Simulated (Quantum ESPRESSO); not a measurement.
Crystal: AgI.

```
CELL_PARAMETERS angstrom
0.00000 3.08450 3.08450
3.08450 0.00000 3.08450
3.08450 3.08450 0.00000
ATOMIC_POSITIONS crystal
I 0.50000 0.50000 0.50000
Ag 0.00000 0.00000 0.00000
```

Measurements of this composition are mostly on another form, of space group No. 229.

Base run:

* Program: Quantum ESPRESSO 7.5
* Functional: WC
* Potentials or basis: GBRV 1.5 PBE
* Cutoff: 762 eV
* Density cutoff: 6095 eV
* k mesh: 6 × 6 × 6, shifted
* Occupations: fermi-dirac, width 0.05 eV
* Spin: no spin polarisation

Its results: pressure -3.5 GPa; electronic dielectric tensor (diagonal) 7.72.

Question: After a change of settings the same cell gave: pressure 3.1 GPa; electronic dielectric tensor (diagonal) 7.21. Which change was it?
A. functional from WC to LDA; potentials or basis from GBRV 1.5 PBE to GBRV 1.5 LDA
B. functional from WC to AM05
C. functional from WC to PBEsol; potentials or basis from GBRV 1.5 PBE to GBRV 1.5 PBEsol
D. functional from WC to BLYP

Answer: D.

BLYP binds less tightly than WC, so the same cell stands under more pressure.

Caveats: the potentials were made for another functional, which shifts forces and pressure; the cell is more than 3 GPa from zero pressure, which shifts response properties.

Cost: 5 timed runs behind this (inputs of 2 atoms) took 3.1 to 3.5 min of wall time each (median 3.4 min), on one thread of Intel Xeon 6975P-C (Granite Rapids). The hosts were shared with other jobs.
